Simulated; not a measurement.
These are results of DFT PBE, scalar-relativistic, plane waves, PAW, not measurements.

Structure of Cu3Pd:

```xyz
4
Lattice="3.7195 0.0000 0.0000 0.0000 3.7195 0.0000 0.0000 0.0000 3.7195" Properties=species:S:1:pos:R:3 pbc="T T T"
Cu    0.0000    1.8597    1.8597
Cu    1.8597    0.0000    1.8597
Cu    1.8597    1.8597    0.0000
Pd    0.0000    0.0000    0.0000
```

Cutoff 420 eV; k points 12×12×12 on the computed 4-atom cell (Γ-centred); Gaussian smearing, width 0.10 eV; no spin polarisation.

Levels along Γ–X–M–Γ–R–X | R–M, in eV from the Fermi level, sorted by energy at each point. Points in fractions of the primitive reciprocal vectors: Γ (0.000 0.000 0.000), X (0.000 0.500 0.000), M (0.500 0.500 0.000), R (0.500 0.500 0.500).
```tsv
point	k (1/Å, with 2π)	band 35	band 36	band 37	band 38	band 39	band 40	band 41
Γ	0.000	-0.40	-0.40	-0.40	2.10	2.10	2.10	8.10
-	0.121	-0.51	-0.51	-0.40	1.76	2.30	2.30	8.09
-	0.241	-0.75	-0.75	-0.40	0.98	2.80	2.80	8.06
-	0.362	-0.99	-0.95	-0.41	0.08	3.48	3.48	8.02
-	0.483	-1.14	-1.02	-0.69	-0.41	4.26	4.26	7.96
-	0.603	-1.15	-1.14	-1.09	-0.42	5.11	5.11	7.90
-	0.724	-1.38	-1.14	-1.13	-0.42	6.02	6.02	7.86
X	0.845	-1.45	-1.15	-1.14	-0.42	6.91	6.91	7.06
-	0.965	-1.43	-1.15	-1.14	-0.47	6.16	6.32	7.02
-	1.086	-1.27	-1.20	-1.08	-0.62	4.96	5.20	7.31
-	1.207	-1.27	-1.00	-0.90	-0.82	3.85	4.04	7.61
-	1.327	-1.36	-1.05	-0.71	-0.66	2.88	2.98	8.00
-	1.448	-1.44	-1.27	-0.41	-0.39	2.07	2.07	8.47
-	1.569	-1.50	-1.45	-0.11	-0.11	1.39	1.46	8.94
M	1.689	-1.53	-1.53	0.05	0.05	1.09	1.19	9.19
-	1.860	-1.47	-1.41	-0.42	0.12	1.17	2.00	8.58
-	2.030	-1.32	-1.21	-0.94	0.32	1.25	3.58	7.23
-	2.201	-1.24	-1.14	-0.98	0.66	1.39	5.48	5.83
-	2.372	-1.11	-0.97	-0.76	1.07	1.56	4.52	7.56
-	2.542	-0.96	-0.80	-0.57	1.52	1.78	3.37	8.13
-	2.713	-0.64	-0.56	-0.44	1.93	2.00	2.48	8.11
Γ	2.884	-0.40	-0.40	-0.40	2.10	2.10	2.10	8.10
-	3.093	-0.77	-0.54	-0.54	2.11	2.11	2.19	8.52
-	3.302	-1.13	-0.72	-0.72	2.09	2.09	2.28	9.50
-	3.511	-1.21	-0.80	-0.80	1.97	1.97	2.19	8.14
-	3.720	-1.23	-0.83	-0.83	1.70	1.70	1.85	6.66
-	3.929	-1.22	-0.85	-0.85	1.18	1.22	1.22	5.56
-	4.138	-0.92	-0.85	-0.85	0.26	0.51	0.51	4.94
R	4.347	-0.73	-0.72	-0.72	-0.08	-0.08	-0.08	4.75
-	4.517	-0.87	-0.83	-0.34	-0.20	0.21	0.55	4.76
-	4.688	-0.92	-0.88	-0.50	-0.39	1.14	1.55	4.81
-	4.859	-1.00	-0.93	-0.73	-0.61	2.22	2.68	4.93
-	5.029	-1.10	-1.02	-1.01	-0.78	3.42	3.90	5.18
-	5.200	-1.22	-1.18	-1.12	-0.72	4.72	5.15	5.62
-	5.370	-1.40	-1.16	-1.14	-0.52	6.09	6.31	6.33
X	5.541	-1.45	-1.15	-1.14	-0.42	6.91	6.91	7.06
R	5.541	-0.73	-0.72	-0.72	-0.08	-0.08	-0.08	4.75
-	5.662	-0.90	-0.75	-0.28	-0.05	-0.05	0.18	4.85
-	5.782	-0.98	-0.84	-0.01	-0.01	0.19	0.54	5.17
-	5.903	-1.09	-0.98	0.03	0.03	0.58	0.79	5.71
-	6.024	-1.22	-1.16	0.04	0.04	0.87	0.95	6.48
-	6.144	-1.35	-1.35	0.05	0.05	1.04	1.06	7.43
-	6.265	-1.48	-1.48	0.05	0.05	1.08	1.16	8.48
M	6.386	-1.53	-1.53	0.05	0.05	1.09	1.19	9.19
```

Cost: 1 run of about 0.87 core-minutes, on Arm Neoverse V2 (shared hosts).